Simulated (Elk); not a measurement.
## Bands of PrN

```
Pr N
1.0
     0.00000    2.60663    2.60663
     2.60663    0.00000    2.60663
     2.60663    2.60663    0.00000
Pr N
1 1
Direct
  0.50000 0.50000 0.50000
  0.00000 0.00000 0.00000
```

Atoms are numbered in the order listed.

The cell is the one relaxed in the Materials Project (mp-343), not relaxed further here; entries there can be hypothetical.

Semilocal functionals without a Hubbard term describe localised f shells poorly; where the shell is localised, the real material differs.

Runs of this kind can end on a higher state of the open shell or of the magnetic order, so this needn't be the ground state of the method.

No spin–orbit coupling, which matters for the heavy atoms here.

Computed with Elk 11.2.3 with local patches, DFT, PBE, all-electron APW+lo, Dirac cores, scalar-relativistic bands.

Numerical set-up: a Γ-centred 11×11×11 k mesh, Fermi–Dirac smearing of 0.0816 eV, R·Kmax = 8 on the mean sphere radius, lmax = 10, spin-polarised from start moments Pr1 up, ending with a cell moment of 1.95 μB; no run of a second program bears this one out, and levels, gaps and moments can depend on Elk's basis and start.

Points in fractions of the reciprocal vectors of this cell: Γ (0, 0, 0), X (0.5, 0, 0.5), U (0.625, 0.25, 0.625), K (0.375, 0.375, 0.75), L (0.5, 0.5, 0.5), W (0.5, 0.25, 0.75). The path joins them by straight lines in the order Γ–X–U–K–Γ–L–W–X; legs that retrace an earlier one aren't tabulated. Energies are in eV from the Fermi level.

(1) List the spin-down levels at K between -8 and 6 eV.

(2) List the spin-down levels at L between -8 and 6 eV.

(3) List the spin-down levels at U between -8 and 6 eV.

(4) What is the band gap?

Answers

(1) -2.35, -1.92, -1.32, 0.81, 1.22, 1.41, 1.44, 1.53, 1.61, 1.93, 2.64, 5.59.

(2) -3.91, -2.83 (×2), 1.10, 1.29, 1.39, 1.45, 1.60, 1.62, 1.92, 4.48, 5.70, 5.70.

(3) -2.35, -1.92, -1.33, 0.82, 1.22, 1.41, 1.43, 1.53, 1.57, 1.92, 2.65, 5.58.

(4) None at this level of theory (metallic, semimetallic, or a small gap that the functional closes).

Timing: the Elk run behind this (2 atoms in its input) needed 4.7 min on one thread (processor not recorded).
